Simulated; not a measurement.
TlCl at 14 GPa: from Born charge to LO–TO splitting and polaron coupling

Theory: DFT PBE+D3(BJ), scalar-relativistic, plane waves, PAW. Cutoff 420 eV, 8×8×8 k-points (Γ-centred), fixed occupations. No spin polarisation. Phonons by linear response, acoustic sum rule imposed.

The cell, relaxed at 14 GPa:
Space group Fm-3m (No. 225). a = 5.790 Å, b = 5.790 Å, c = 5.790 Å, α = 90.00°, β = 90.00°, γ = 90.00°
```json
{"atom": "Tl", "site": "4a", "symmetry": "m-3m", "x": "0.0000", "y": "0.0000", "z": "0.0000"}
{"atom": "Cl", "site": "4b", "symmetry": "m-3m", "x": "0.5000", "y": "0.0000", "z": "0.0000"}
```

Spin–orbit coupling is left out, which matters for heavy elements. Other phases may be more stable at this pressure. The run warned that the force constants aren't converged on this k mesh, so the frequencies and all that is formed from them are rough. The bands were filled as in an insulator; under compression the gap may have closed between mesh points.

Linear response gives ν_TO = 165.1 cm⁻¹, Born charges ±2.110 e (positive on Tl) and ε∞ = 7.223. The primitive cell holds 48.535 Å³, and the masses are 204.380 and 35.450 amu.

Problem. Find ν_LO and the static dielectric constant.

Solution. The long-wave field adds a restoring force: ω_LO² − ω_TO² = Z*²e²/(ε_vac ε∞ μV). In these units ν_LO² − ν_TO² = 4.92064×10⁷ Z*²/(μ V ε∞) cm⁻², with μ = m₁m₂/(m₁ + m₂) = 30.210 amu: 20682 cm⁻². So ν_LO = √(165.1² + 20682) = 219.0 cm⁻¹, and the run gives 219.0. Lyddane–Sachs–Teller then gives ε0 = ε∞ (ν_LO/ν_TO)² = 12.70, against 12.70 in the run (it forms both from the same three quantities, so the match checks the arithmetic only). Between ν_TO and ν_LO the dielectric function is negative and an undamped crystal reflects fully: a reststrahlen band from 45.7 to 60.6 μm.

Problem. What do the Clausius–Mossotti polarisability and the Szigeti charge come to?

Solution. With the Lorentz local field, α = (3V/4π)(ε∞ − 1)/(ε∞ + 2) = 7.82 Å³ for the pair, and e_S = 3Z*/(ε∞ + 2) = 0.69 e. The Born charge includes the electrons' response to the dipole's own local field, and e_S takes that enhancement out. The Lorentz field assumes point-like polarisable ions, a poor picture once ε∞ is this large, since the electron clouds then overlap or are shared, so both numbers are formal here.

Problem. How strongly does a slow electron couple to the LO mode?

Solution. For one isotropic parabolic band, Fröhlich's constant is α_F = (1/ε∞ − 1/ε0) √(m* Ry/ħω_LO), with Ry = 13.606 eV, ħω_LO = 27.1 meV and m* in free-electron masses: α_F = 0.0597 × 22.39 × √m* = 1.34 √m*. The band mass isn't part of this run; for m* = 0.1, 0.3 and 1 it gives 0.42, 0.73, 1.34. In weak coupling the polaron lies α_F ħω_LO below the band edge (20 meV at m* = 0.3) with a mass m*(1 + α_F/6); past α_F of about 5 or 6 that expansion fails. A semilocal functional's ε∞ tends to be too large, which taken alone lowers α_F.

This rock-salt form isn't the usual stable structure of the compound at low pressure.

Cost: the PBE+D3(BJ) phonon run behind this took 31 s of wall time on one thread (processor not recorded). The program was a development build.
